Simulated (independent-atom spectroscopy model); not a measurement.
# Data sheet for Hf₂PbC from an independent-atom model

Density 13.386 g/cm³ (from a DFT-relaxed cell); formula mass 576 g/mol; mass fractions Hf 62.0 %, Pb 36.0 %, C 2.1 %.

**Microprobe k-ratios.** Simulated microprobe data: single-scattering Monte Carlo (8000 tracks, Dirac elastic cross sections, Joy-Luo stopping), k-ratios against notional pure-element standards, absorption on the way out, no fluorescence or Coster-Kronig feeding. H to Be give no line. Absorption of lines under 1 keV comes from tables that are poor there, so their k-ratios are uncertain by tens of per cent; lines near an edge of the matrix are ill-defined too.

Beam 15 keV at normal incidence, take-off angle 40°.

```
 line  mass share (%)  k-ratio  k / mass fraction  escaping fraction  mean depth (nm)
Hf Lα            62.0    0.617               1.00               0.97               86
Pb Mα            36.0    0.266               0.74               0.60              130
 C Kα             2.1  0.00978               0.47               0.13              160
```

**Electron backscattering and penetration.** Monte Carlo simulation with 6000 electron tracks, free-atom Dirac elastic cross sections and the Joy-Luo stopping power; no straggling, secondaries or channelling.

Beam tilt 70° from the normal.

| beam (keV) | backscatter coefficient | mean exit energy / beam energy | depth holding 99 % of tracks (nm) | median deposition depth (nm) | radius holding 90 % of exits (nm) |
| --- | --- | --- | --- | --- | --- |
| 2 | 0.64 | 0.76 | 25 | 4.6 | 15 |
| 25 | 0.69 | 0.86 | 940 | 240 | 490 |
| 50 | 0.71 | 0.87 | 2800 | 740 | 1400 |

Of two timed runs behind this (inputs of 8 atoms), the shorter needed 0.54 s of wall time and the longer 1.4 s, on one thread of Intel Xeon at 2.6 GHz (Ice Lake). The hosts were shared with other jobs, which can slow a run.
